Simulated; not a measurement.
GdNi (Cmcm); U = 8 eV on Gd f.

```yaml
crystal:
  lattice:
    - [1.88900, -5.18250, 0.00000]
    - [1.88900, 5.18250, 0.00000]
    - [0.00000, 0.00000, 4.22100]
  atoms:
    - { symbol: Gd, position: [0.86000, 0.14000, 0.25000] }
    - { symbol: Gd, position: [0.14000, 0.86000, 0.75000] }
    - { symbol: Ni, position: [0.57200, 0.42800, 0.25000] }
    - { symbol: Ni, position: [0.42800, 0.57200, 0.75000] }
```

The geometry is a structure as deposited in COD, held fixed and not relaxed.

Settings: PBE, 7×7×6 k mesh, Fermi–Dirac smearing of 0.05 eV. PAW means the program on its default frozen-core files. Site moments are integrated in spheres about the atoms. Start moments (μB): Gd1 7, Gd2 7, Ni3 1.5, Ni4 1.5. DFT+U (Dudarev's form): U = 8.0 eV on Gd f.

Iteration by iteration:

| iteration | Harris–Foulkes energy less the last (meV) | density residual (eV) | M (μB) | ∫|m| (μB) |
| --- | --- | --- | --- | --- |
| 1 | -2161.055 | 3.0e+01 | 14.7200 | 14.7221 |
| 2 | -527.561 | 3.6e+00 | 14.9483 | 14.9507 |
| 3 | -576.583 | 8.2e+00 | 14.7364 | 14.7375 |
| 4 | -188.269 | 1.2e+00 | 14.7792 | 14.7812 |
| 5 | 18.271 | 6.5e-01 | 14.5795 | 14.9173 |
| 6 | 3.619 | 5.5e-03 | 14.6127 | 15.1088 |
| 7 | 0.547 | 2.8e-03 | 14.6457 | 15.1766 |
| 8 | 0.135 | 1.1e-04 | 14.6625 | 15.2287 |
| 9 | -0.049 | 7.5e-04 | 14.6701 | 15.2600 |
| 10 | -0.051 | 7.8e-04 | 14.6699 | 15.2595 |
| 11 | -7.277 | 9.9e-02 | 14.6833 | 15.2362 |
| 12 | -6.298 | 7.3e-02 | 14.6616 | 15.2764 |
| 13 | -0.213 | 1.0e-03 | 14.6726 | 15.2569 |
| 14 | -0.039 | 7.6e-04 | 14.6719 | 15.2630 |
| 15 | -0.042 | 5.7e-04 | 14.6722 | 15.2642 |
| 16 | 0.000 | 3.6e-06 | 14.6735 | 15.2641 |
| 17 | 0.000 | 7.2e-08 | 14.6738 | 15.2650 |
| 18 | 0.000 | 4.1e-07 | 14.6739 | 15.2654 |
| 19 | 0.000 | 9.6e-08 | 14.6740 | 15.2655 |

Site moments (μB): Gd1 7.14, Gd2 7.14, Ni3 -0.13, Ni4 -0.13. Cell moment 14.67 μB.

Spin–orbit coupling is left out although heavy atoms are present. With open f shells a run can end in a state that isn't the lowest. These are results for the start and cell typed. The real compound can order otherwise, in a larger cell, or not at all, since semilocal functionals without spin fluctuations often overstate magnetism; near a collapse of the moment, mesh and smearing move it by tens of per cent.

The run behind this (4 atoms in its input) took 62 s of wall time on 2 threads of Arm Neoverse V1, with a peak memory of 0.79 GiB. The command was `dft run input.yaml --threads 2 --pin off --max-ram 6144MiB --backend cpu --events-out ev --progress --plain --runs-dir out`. The host was shared with other jobs. The program was a development build.
